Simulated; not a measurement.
# PbI2: stress in a strained cell, part 2 of 2

PbI2 is deformed so: equal xx and yy strain of -2 %. What stress and forces result, by LAPW, PAW and all-electron datasets made for the crystal?

DFT PBEsol; a database cell (COD). «Crystal datasets» are all-electron PAW datasets made for this crystal. The steps go on from the part before.

**5. Datasets made for this crystal**

input.yaml

```yaml
crystal:
  lattice:
    - [4.4639018187, 0.0, 0.0]
    - [-2.2319509093, 3.865852375, 0.0]
    - [0.0, 0.0, 6.977]
  atoms:
    - { symbol: Pb, position: [0.0, 0.0, 0.0] }
    - { symbol: I, position: [0.3333333333, 0.6666666667, 0.265] }
    - { symbol: I, position: [0.6666666667, 0.3333333333, 0.735] }
kpoints:
  mp_grid: { grid: [8, 8, 5] }
scf:
  occupations: { method: fermi_dirac, width: 0.02 }
hamiltonian:
  xc: pbesol
  pseudopotentials: { kind: all_electron, datasets: crystal }
output:
  forces: true
  stress: true
  eigenvalues: true
  efg: { contact_densities: true }
```

The run is started by

```bash
$ dft run input.yaml --threads 1 --pin off --max-ram 4096MiB --backend cpu --events-out ev --progress --plain --runs-dir out
```

The log of the run:

```text
hamiltonian.pseudopotentials.datasets: crystal makes datasets for this crystal and solves the spheres of its atoms anew in each pass: cutoff 240.0 eV, the density's 960.0 eV; for an error of 0.50 meV an atom under PBE, 1.5 meV for the cell; an energy difference from a run of another recipe may be off by several times the error for the cell, under r2SCAN by more, where some 0.1 meV an atom stays at smaller errors; I in spheres of 1.376 Å, 7 of its electrons in bands, 10 on its site; Pb in spheres of 1.376 Å, 14 of its electrons in bands; only band paths and densities of states list, in semicore columns, the levels of the semicore shells that are solved separately: 4d of I
I, Pb: output.efg is read without spin–orbit coupling, which moves field gradients at and beside such atoms by some per cent and up to a factor of two; PAW files take it under magnetization.noncollinear and magnetization.spin_orbit
Engine: dft
Pseudopotentials: kind: all_electron
Pseudopotential: Pb, paw, valence charge 14, recommended cutoff 240 eV (normal), Koelling and Harmon's equation, gaussian nucleus
Pseudopotential: I, paw, valence charge 17, recommended cutoff 240 eV (normal), Koelling and Harmon's equation, gaussian nucleus
Functional definition: PBEsol
  exchange = pbesol_x
  correlation = pbesol_c
Crystal: 3 atoms, lattice volume = 120.401 Å³
Basis set: ecut = 240 eV, 1025 PW (Γ), exchange–correlation on 48×48×72 points (8 copies of the dense FFT grid, shifted against one another)
Bands: 18, of which v1, the nominal top of the filled ones, is band 14 counted from 1 (13 counted from 0)
Symmetry: 12 space group operations
Space group: P-3m1 (ITA 164), of the structure as read, at distance tolerance 4.9e-5 Å
k-points: 40 of 320
Non-local potential: Pb, projectors of the file, l = 0: 1, l = 1: 1, l = 2: 2
Non-local potential: I, projectors of the file, l = 0: 1, l = 1: 1
PAW form: soft (Blöchl's): semilocal exchange-correlation on the pseudo side does not see the compensation charge
PAW one-centre angular grid: Pb, 590 points (default); XC on its mesh's 1809 points in the sphere
PAW one-centre angular grid: I, 110 points (default); XC on its mesh's 1859 points in the sphere
Initial density: superposition of atomic densities (neutral atoms: chi_scale 0, normalization atom)
Initial wavefunctions: pseudopotential atomic-orbital guess
Functional: x = pbesol(κ = 0.804, μ = 0.12345679012345678), c = pbesol(β = 0.046)
iter 1 solved again at ethr=1.91e-3 eV; its pass at ethr=1.00e-1 eV (dr2=5.35e-1 eV) is discarded
SCF iter   1: F=—  HF=-955039.707556 eV  |F-HF|=—  |Δ(HF+E_count)|=         —  Δρ=1.27e-2  dr2=5.15e-1  ethr=1.91e-3  ⟨swp⟩=5.5  Hψ=4258  notcnv=0
preconditioner: auto → Resta (q_TF=auto, 2.140 Å⁻¹)  ε∞=3.0  [insulator: Δε(μ)=2.409 eV  Ē_g=12.710 eV  σ=0.020 eV  W_gap=1.00  n_scr=22 (ndim 8)  ℏωp=17.9 eV  f_vac=0.018  D(μ)=0.00/eV (n_scr^D=0)  ε∞_Penn≈3.0]
SCF iter   2: F=—  HF=-955039.573339 eV  |F-HF|=—  |Δ(HF+E_count)|=   1.34e-1  Δρ=6.07e-3  dr2=6.60e-2  ethr=1.84e-3  ⟨swp⟩=3.2  Hψ=1643  notcnv=0  defer=4
iter 3 solved again at ethr=1.82e-5 eV; its pass at ethr=2.36e-4 eV (dr2=5.11e-3 eV) is discarded
SCF iter   3: F=—  HF=-955039.559685 eV  |F-HF|=—  |Δ(HF+E_count)|=   1.37e-2  Δρ=2.17e-3  dr2=5.10e-3  ethr=1.82e-5  ⟨swp⟩=2.1  Hψ=3344  notcnv=0  defer=5
SCF iter   4: F=—  HF=-955039.559464 eV  |F-HF|=—  |Δ(HF+E_count)|=   2.20e-4  Δρ=9.58e-4  dr2=9.27e-4  ethr=1.82e-5  ⟨swp⟩=2.1  Hψ=1391  notcnv=0  defer=5
SCF iter   5: F=—  HF=-955039.559796 eV  |F-HF|=—  |Δ(HF+E_count)|=   3.32e-4  Δρ=1.38e-4  dr2=2.83e-5  ethr=3.31e-6  ⟨swp⟩=3.1  Hψ=2083  notcnv=0  defer=2
SCF iter   6: F=—  HF=-955039.559805 eV  |F-HF|=—  |Δ(HF+E_count)|=   8.33e-6  Δρ=5.68e-5  dr2=6.79e-6  ethr=1.01e-7  ⟨swp⟩=3.1  Hψ=1740  notcnv=0  defer=2
SCF iter   7: F=—  HF=-955039.559805 eV  |F-HF|=—  |Δ(HF+E_count)|=   1.73e-7  Δρ=2.17e-5  dr2=1.05e-6  ethr=2.43e-8  ⟨swp⟩=3.0  Hψ=1591  notcnv=0
SCF iter   8: F=-955039.559806 eV  HF=-955039.559806 eV  |F-HF|=1.76e-7  |Δ(HF+E_count)|=   1.22e-6  Δρ=5.80e-6  dr2=8.72e-8  ethr=3.75e-9  ⟨swp⟩=3.0  Hψ=1565  notcnv=0
SCF 1 converged in 8 iterations: F = -955039.559806 eV  dr2 = 8.72e-8
  Residual-converged pass: ⟨swp⟩=3.9  Hψ=1903  notcnv=0  max |occ|·‖R‖ = 6.3e-6 eV (tolerance 6.5e-6 eV)  dr2=8.60e-8  dr2_onsite=9.92e-9  max |Δocc| = 0.0e0
SCF converged after 8 iterations
Free energy (F): -955039.559806 eV
Harris-Foulkes:  -955039.559806 eV  (|F-HF|=1.76e-7)
Internal energy: -955039.559806 eV  (E = F + TS)
E sigma→0 (E₀):  -955039.559806 eV
Past the cutoff: the bands carry plane waves up to 1.75 times it, of which those up to 1.5 times it add -0.000250 eV an atom, each by itself; the spheres take 0.000431 eV an atom off the energy for waves past 1.75 times it
By the cutoff:   a pressure is off by up to 0.006 GPa (1.2 times the spheres' own share and the shells' term, over an atom's volume, and 0.004 GPa: a bound that held against runs at twice the plane waves)
Past the cutoffs: a stress includes 0.0011 GPa for waves and charges beyond them, in addition to the slope of what the spheres take
In the spheres:  the bands' charges fall short by 9.6e-7 e at most (sound up to 1e-3), those of shells solved beside the bands by 1.8e-7 e (sound up to 5e-4)
Fermi energy:    8.911336 eV
--- Per-component energies (eV) ---
  The terms above E_closure are by the made datasets' own strengths, without shells solved beside the bands.
--- Forces (eV/Å), atoms counted from 1 ---
  atom   1  Pb     0.00000000     0.00000000     0.00000000
  atom   2  I     -0.00000000     0.00000000     0.20509309
  atom   3  I      0.00000000    -0.00000000    -0.20509309
  max |Σ_I F_I| component: 9.25e-18 eV/Å
--- Stress (GPa, compression-positive) ---
        1.305335      -0.000000       0.000000
       -0.000000       1.305335       0.000000
        0.000000       0.000000       1.226201
  P = ⅓ Tr σ = 1.2790 GPa (12.790 kbar)
  It holds what live shells' own plane waves past their cutoff add
--- PAW observables at the nuclei: V_zz in 10²¹ V/m², potentials from the cell's mean, atoms counted from 1 ---
  atom   1  Pb V_zz =    +1.227642   η = 0.0000   by run symmetry: allowed
            electrostatic potential = -17472.090466 V   contact ρ = 16500554.318724 e/Å³
  atom   2  I  V_zz =    +1.876653   η = 0.0000   by run symmetry: allowed
            electrostatic potential = -8885.918697 V   contact ρ = 1601483.255128 e/Å³
  atom   3  I  V_zz =    +1.876653   η = 0.0000   by run symmetry: allowed
            electrostatic potential = -8885.918697 V   contact ρ = 1601483.255128 e/Å³
--- Band table (eV; the first three rows and the last of 40) ---
  k-point 0: bands = ["-8.2527", "-8.2527", "-8.2286", "-8.2202", "-8.2202", "-4.6829", "-3.8665", "0.7952", "6.6329", "6.7332", "6.7332", "6.8453", "6.8453", "6.9573", "10.2195", "11.1804"]
  k-point 1: bands = ["-8.2527", "-8.2527", "-8.2286", "-8.2202", "-8.2202", "-4.6364", "-3.9383", "0.8771", "6.1422", "6.6644", "6.6644", "6.9293", "6.9293", "7.4278", "10.1373", "11.1127"]
  k-point 2: bands = ["-8.2527", "-8.2527", "-8.2286", "-8.2202", "-8.2202", "-4.5344", "-4.0799", "1.0142", "5.7269", "6.6057", "6.6057", "7.0133", "7.0133", "7.8172", "9.9959", "11.0074"]
  k-point 39: bands = ["-8.2902", "-8.2671", "-8.2217", "-8.2126", "-8.2103", "-3.7789", "-3.7221", "0.2026", "4.4658", "4.7263", "5.1027", "6.7294", "6.8866", "7.6000", "11.1029", "11.2856"]
```

Wall time 11 s (1 thread of Arm Neoverse V1, shared host); peak memory 0.59 GiB.

This run gives: pressure 1.28 GPa; gap on the k mesh 2.18 eV; largest force 0.205 eV/Å; Vzz Pb1 1.23 (η = 0.00), I2 1.88 (η = 0.00) (10²¹ V/m²).

**6. Side by side**

Stress (GPa, compression positive):

```csv
method,xx,yy,zz,yz,xz,xy
LAPW,1.31,1.31,1.23,0.00,0.00,0.00
PAW,1.30,1.30,1.22,0.00,0.00,0.00
crystal datasets,1.31,1.31,1.23,0.00,0.00,0.00
```

Forces (eV/Å):

```csv
atom,LAPW x,LAPW y,LAPW z,PAW x,PAW y,PAW z,crystal datasets x,crystal datasets y,crystal datasets z
Pb1,0.000,0.000,0.000,0.000,0.000,0.000,0.000,0.000,0.000
I2,0.000,0.000,0.205,0.000,0.000,0.204,0.000,0.000,0.205
I3,0.000,0.000,-0.205,0.000,0.000,-0.204,0.000,0.000,-0.205
```

| method | pressure (GPa) | gap on the k mesh (eV) | largest force (eV/Å) | Vzz Pb1 (10²¹ V/m²) | Vzz I2 (10²¹ V/m²) | SCF cycles, by the record's count |
| --- | --- | --- | --- | --- | --- | --- |
| LAPW | 1.28 | 2.18 | 0.205 | – | – | 8 |
| PAW | 1.27 | 2.18 | 0.204 | 1.22 | 1.85 | 6 |
| crystal datasets | 1.28 | 2.18 | 0.205 | 1.23 | 1.88 | 8 |

**7. Outcome**

The summary covers parts 1 to 2.

| quantity | value |
| --- | --- |
| pressure | LAPW 1.28, PAW 1.27, crystal datasets 1.28 GPa |
| largest shear or deviatoric stress (LAPW) | 0.05 GPa |

In words: The largest part of the stress beyond the pressure is 0.05 GPa in size, in the zz component; the atoms are carried along and not relaxed. No run of the undeformed cell stands beside it, so pressure and stress hold what the given cell had before the change, as far as its symmetry allows. PAW: stress within 0.02 GPa of LAPW, forces within 2 meV/Å. Crystal datasets: stress within 0.01 GPa of LAPW, forces within 1 meV/Å. Spin-orbit coupling is left out, though the cell holds Pb; in elements this heavy it can shift bands and gaps by tenths of an eV.

These are semilocal Kohn-Sham gaps, which aren't the measured quantity. Such gaps usually fall short of the measured ones; spin-orbit coupling, left out here, narrows gaps with I, Pb, so the two errors partly cancel.
